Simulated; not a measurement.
# Which way does KBr + LiF ⇌ KF + LiBr run?

Plane-wave DFT with scalar-relativistic PAW potentials, cutoff 420 eV, Γ-centred meshes chosen by cell and gap, Gaussian smearing with energies taken to zero width. Every cell was relaxed (cell and atoms) in a run of its own, within the symmetry of its start. Functional: PBE.

Total energies hold large constants for each element; a whole number of eV per atom of each element is taken off below, which cancels in a balanced reaction.

| compound | lowest structure computed | structures tried | V (Å³/atom) | gap on mesh (eV) | E (eV per formula unit, common shift removed) |
| --- | --- | --- | --- | --- | --- |
| KBr | Fm-3m | 2 | 37.59 | 4.32 | -3.5040 |
| LiF | P6_3mc | 5 | 10.37 | 7.60 | -5.1851 |
| KF | Fm-3m | 4 | 19.91 | 5.96 | -4.8030 |
| LiBr | P6_3mc | 6 | 25.65 | 4.92 | -3.0174 |

Task: Work out the reaction energy at 0 K.

Result: ΔE = E(KF) + E(LiBr) − E(KBr) − E(LiF) = 0.869 eV, or 84 kJ per mole of reaction (217 meV/atom). The left side is lower: K takes Br and Li takes F. Pauling's electronegativities (K 0.82, Li 0.98; Br 2.96, F 3.98) would pair K with F, the most ionic bond; the result goes the other way, so matching of sizes, lattice energies or covalent bonding outweigh it. The smaller cation ends with the smaller anion, the pairing that gives the greater sum of ionic lattice energies, which go as 1/(r₊ + r₋). All four are computed as solids; where they are solids at ordinary conditions entropy changes little. A lower structure that wasn't tried would shift the value, and mixed crystals may lie lower than either side. This functional puts LiF lowest in P6_3mc, which isn't its usual phase at room temperature. This functional puts LiBr lowest in P6_3mc, which isn't its usual phase at room temperature.

Run times: 4 timed runs behind this (PBE cell relaxation; inputs of 2 to 4 atoms) took 2.3 to 16 s of wall time each, on 1 to 8 threads of various AMD EPYC and Intel Xeon processors. Launch command of the longest: `dft run input.yaml --threads 1 --pin off --max-ram 2560MiB --backend cpu --events-out ev --progress --plain --runs-dir out`. The hosts were shared, and the program was a development build.
